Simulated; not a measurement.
The system is EuGa4.

```
CELL_PARAMETERS angstrom
-2.21000 2.21000 5.36000
2.21000 -2.21000 5.36000
2.21000 2.21000 -5.36000
ATOMIC_POSITIONS crystal
Eu 0.00000 0.00000 0.00000
Ga 0.62000 0.62000 0.00000
Ga 0.38000 0.38000 0.00000
Ga 0.25000 0.75000 0.50000
Ga 0.75000 0.25000 0.50000
```

Base run:

| Quantity | Value |
| --- | --- |
| Program | unnamed code |
| Functional | PBEsol |
| Potentials or basis | built-in PAW |
| Cutoff | 420 eV |
| Density cutoff | 1680 eV |
| k mesh | 9 × 9 × 9 |
| Occupations | fermi-dirac, width 0.05 eV |
| Spin | collinear spin, ferromagnetic start |
| Starting moments | [7.0, 0.0, 0.0, 0.0, 0.0] μB |

Its results: band gap on the k mesh none (metal or under the smearing width); pressure -3.5 GPa; net moment 6.87 μB per cell; site moments Eu +6.80; Ga -0.02 μB; largest force 0.370 eV/Å.

Question: The run is repeated on the same cell with these changes: functional from PBEsol to r2SCAN; cutoff from 420 eV to 500 eV; density cutoff from 1680 eV to 2000 eV. What comes out?

Answer: Band gap on the k mesh none (metal or under the smearing width); pressure -2.0 GPa; net moment 6.91 μB per cell; site moments Eu +6.87; Ga -0.02 μB; largest force 0.368 eV/Å.

Caveats: spin-orbit coupling is left out, which moves the levels of the heavy elements; without U or exact exchange the f levels are misplaced, which can close gaps and shift moments and volumes; the PAW data sets come from PBE, with cores solved anew for the run's functional, which leaves a small shift of forces and pressure; the magnetic or orbital state may not be the lowest (some runs).

Not every run made on this cell is shown here.

Wall-clock times with 5 atoms in the input: PBEsol band structure, 58 s on 2 threads of Arm Neoverse V2; r2SCAN band structure, 91 s on 2 threads of Intel Xeon Platinum 8488C (Sapphire Rapids). Launch command: `dft run input.yaml --threads 2 --pin off --max-ram 5632MiB --backend cpu --events-out ev --progress --plain --runs-dir out`. Each time covers all that its run computed. The hosts were shared, and the program was a development build.
